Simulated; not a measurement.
Input for the program (plane-wave DFT, PAW):

```yaml
crystal:
  lattice:
    - [3.4105020303, 0.0, 0.0]
    - [-1.7052510151, 2.9535813979, 0.0]
    - [0.0, 0.0, 16.6020100725]
  atoms:
    - { symbol: K, position: [0.0, 0.0, 0.5] }
    - { symbol: Nb, position: [0.0, 0.0, 0.2506504827] }
    - { symbol: Nb, position: [0.0, 0.0, 0.7493495173] }
    - { symbol: S, position: [0.3333333333, 0.6666666667, 0.3487264032] }
    - { symbol: S, position: [0.6666666667, 0.3333333333, 0.6512735968] }
    - { symbol: S, position: [0.6666666667, 0.3333333333, 0.8372927078] }
    - { symbol: S, position: [0.3333333333, 0.6666666667, 0.1627072922] }
basis:
  ecutwfc: 420
kpoints:
  mp_grid: { grid: [12, 12, 2] }
hamiltonian:
  xc: pbe
  dispersion: d3bj
scf:
  occupations: { method: gaussian, width: 0.1 }
output:
  forces: true
  stress: true
  eigenvalues: true
```

Command:
```bash
dft run input.yaml --threads 1 --pin off --max-ram 2560MiB --backend cpu --events-out ev --progress --plain --runs-dir out
```

Method: DFT PBE+D3(BJ), scalar-relativistic, plane waves, PAW.

Abridged output:

```
Pseudopotentials: kind: paw
Pseudopotential: K, paw, valence charge 9, recommended cutoff 420 eV (normal)
Pseudopotential: Nb, paw, valence charge 13, recommended cutoff 420 eV (normal)
Pseudopotential: S, paw, valence charge 6, recommended cutoff 420 eV (normal)
Functional definition: PBE
Crystal: 7 atoms, lattice volume = 167.235 Å³
Basis set: ecut = 420 eV, 3283 PW (Γ), exchange–correlation on 48×48×240 points (8 copies of the dense FFT grid, shifted against one another)
Bands: 37, of which v1, the nominal top of the filled ones, is band 30 counted from 1 (29 counted from 0)
Symmetry: 12 space group operations
Space group: P-3m1 (ITA 164), of the structure as read, at distance tolerance 5.5e-5 Å
k-points: 38 of 288
Initial density: superposition of atomic densities (neutral atoms: chi_scale 0, normalization atom), corrected by the library's trained network
Initial wavefunctions: pseudopotential atomic-orbital guess
Functional: x = pbe(κ = 0.804, μ = 0.21951497), c = pbe(β = 0.06672455)
SCF iter   1: F=—  HF=-14261.021611 eV  |F-HF|=—  |Δ(HF+E_count)|=         —  Δρ=3.88e-3  dr2=1.45e-2  ethr=1.77e-3  ⟨swp⟩=7.8  Hψ=6802  notcnv=0
SCF iter   2: F=—  HF=-14261.031638 eV  |F-HF|=—  |Δ(HF+E_count)|=   1.00e-2  Δρ=1.30e-3  dr2=2.61e-3  ethr=2.47e-5  ⟨swp⟩=2.0  Hψ=2832  notcnv=0  defer=23
SCF iter   3: F=—  HF=-14261.030994 eV  |F-HF|=—  |Δ(HF+E_count)|=   6.44e-4  Δρ=3.37e-4  dr2=2.67e-4  ethr=4.42e-6  ⟨swp⟩=2.0  Hψ=2373  notcnv=0  defer=23
SCF iter   4: F=—  HF=-14261.030976 eV  |F-HF|=—  |Δ(HF+E_count)|=   1.73e-5  Δρ=1.03e-4  dr2=7.03e-5  ethr=4.53e-7  ⟨swp⟩=2.0  Hψ=2321  notcnv=0  defer=23
SCF iter   5: F=—  HF=-14261.030698 eV  |F-HF|=—  |Δ(HF+E_count)|=   2.78e-4  Δρ=3.33e-5  dr2=1.36e-6  ethr=1.19e-7  ⟨swp⟩=2.0  Hψ=1791  notcnv=0  defer=23
SCF iter   6: F=—  HF=-14261.030699 eV  |F-HF|=—  |Δ(HF+E_count)|=   5.91e-7  Δρ=1.21e-5  dr2=4.43e-7  ethr=2.30e-9  ⟨swp⟩=2.6  Hψ=2361  notcnv=0  defer=23
SCF iter   7: F=-14261.030699 eV  HF=-14261.030699 eV  |F-HF|=6.66e-10  |Δ(HF+E_count)|=   1.03e-7  Δρ=3.39e-6  dr2=2.23e-8  ethr=1.69e-10  ⟨swp⟩=8.7  Hψ=6992  notcnv=0
SCF 1 converged in 7 iterations: F = -14261.030699 eV  dr2 = 2.23e-8
SCF converged after 7 iterations
Free energy (F): -14261.030699 eV
Harris-Foulkes:  -14261.030699 eV  (|F-HF|=6.66e-10)
Internal energy: -14261.011854 eV  (E = F + TS)
E sigma→0 (E₀):  -14261.021277 eV
Entropy (-TS):   -0.018845 eV (-2.692 meV/atom)
Fermi energy:    7.256660 eV
--- Per-component energies (eV) ---
  E_band       = -507.644445
  E_kinetic    = 1470.925037
  E_local      = -6316.576507  (includes V_loc(G=0)·N_el)
  E_nonlocal   = 363.038384
  E_hartree    = 2589.923222
  E_xc         = -876.352362
  E_vxc        = -942.841566  (∫ρ·V_xc dr)
  E_paw        = -9328.818201  (= ΣΔE_a)
  E_vpaw       = -262.041807  (= ΣTr[D̂ρ^β])
  E_aug_tail   = 0.000015  (compensation charges beyond the density's cutoff)
  E_ewald      = -2160.612217
  E_disp       = -2.539226  (pairwise vdW)
  E_smearing   = -0.018845  (= −TS)
--- Forces (eV/Å), atoms counted from 1 ---
  atom   1  K      0.00000000     0.00000000     0.00000000
  atom   2  Nb     0.00000000     0.00000000     1.10830886
  atom   3  Nb     0.00000000     0.00000000    -1.10830886
  atom   4  S      0.00000000     0.00000000    -0.27682043
  atom   5  S      0.00000000     0.00000000     0.27682043
  atom   6  S      0.00000000     0.00000000     0.34596684
  atom   7  S      0.00000000     0.00000000    -0.34596684
--- Stress (GPa, compression-positive) ---
       -1.726741       0.000000       0.000000
        0.000000      -1.726741       0.000000
        0.000000       0.000000      -4.461523
  P = ⅓ Tr σ = -2.6383 GPa (-26.383 kbar)
--- Band table (eV; the first three rows and the last of 38) ---
  k-point 0: bands = ["-47.9007", "-47.9007", "-24.7217", "-24.0366", "-24.0365", "-23.8363", "-23.8363", "-23.8363", "-23.8363", "-8.2870", "-7.8546", "-7.8546", "-6.6799", "-6.4954", "-5.3990", "-5.2933", "1.6128", "1.8479", "4.4705", "4.4705", "4.4736", "4.4736", "4.6459", "5.2442", "5.4388", "5.4388", "5.4527", "5.4527", "7.6822", "8.0901", "9.0222", "9.3057", "9.3057", "9.3768", "9.3768", "10.2441", "10.2441"]
  k-point 1: bands = ["-47.9007", "-47.9007", "-24.7217", "-24.0366", "-24.0365", "-23.8363", "-23.8363", "-23.8363", "-23.8363", "-8.2870", "-7.8546", "-7.8546", "-6.6794", "-6.4962", "-5.3969", "-5.2953", "1.6251", "1.8326", "4.4706", "4.4706", "4.4735", "4.4735", "4.6873", "5.1923", "5.4388", "5.4388", "5.4527", "5.4527", "7.8018", "7.9741", "9.0308", "9.3056", "9.3056", "9.3768", "9.3768", "10.2451", "10.2451"]
  k-point 2: bands = ["-47.8989", "-47.8989", "-24.7127", "-24.0323", "-24.0323", "-23.8572", "-23.8572", "-23.8410", "-23.8409", "-8.2620", "-7.9259", "-7.8682", "-6.5985", "-6.4289", "-5.3691", "-5.2740", "1.7056", "1.9301", "4.2306", "4.2394", "4.5421", "4.5450", "4.5674", "4.9210", "5.3067", "5.3198", "5.4126", "5.5684", "7.6980", "7.9688", "8.7883", "9.2532", "9.3651", "9.4333", "9.5388", "10.1454", "10.1748"]
  k-point 37: bands = ["-47.8709", "-47.8709", "-24.5673", "-24.0708", "-24.0708", "-24.0227", "-24.0227", "-23.9646", "-23.9646", "-8.5038", "-8.5038", "-7.8878", "-5.2083", "-5.2083", "-4.8172", "-4.8172", "2.2068", "2.2068", "2.7075", "2.8084", "3.1518", "3.1518", "3.2862", "3.2862", "4.3053", "4.3724", "5.0617", "5.0617", "7.4429", "7.4429", "8.8852", "8.8860", "9.9353", "9.9353", "10.4082", "10.4082", "11.6706"]
```

The calculation finished and met its thresholds.

Time: 10 s on 1 thread of Arm Neoverse V2 (shared host), peak memory 0.5 GiB.

Spin polarisation was left out, and a magnetic state may lie lower.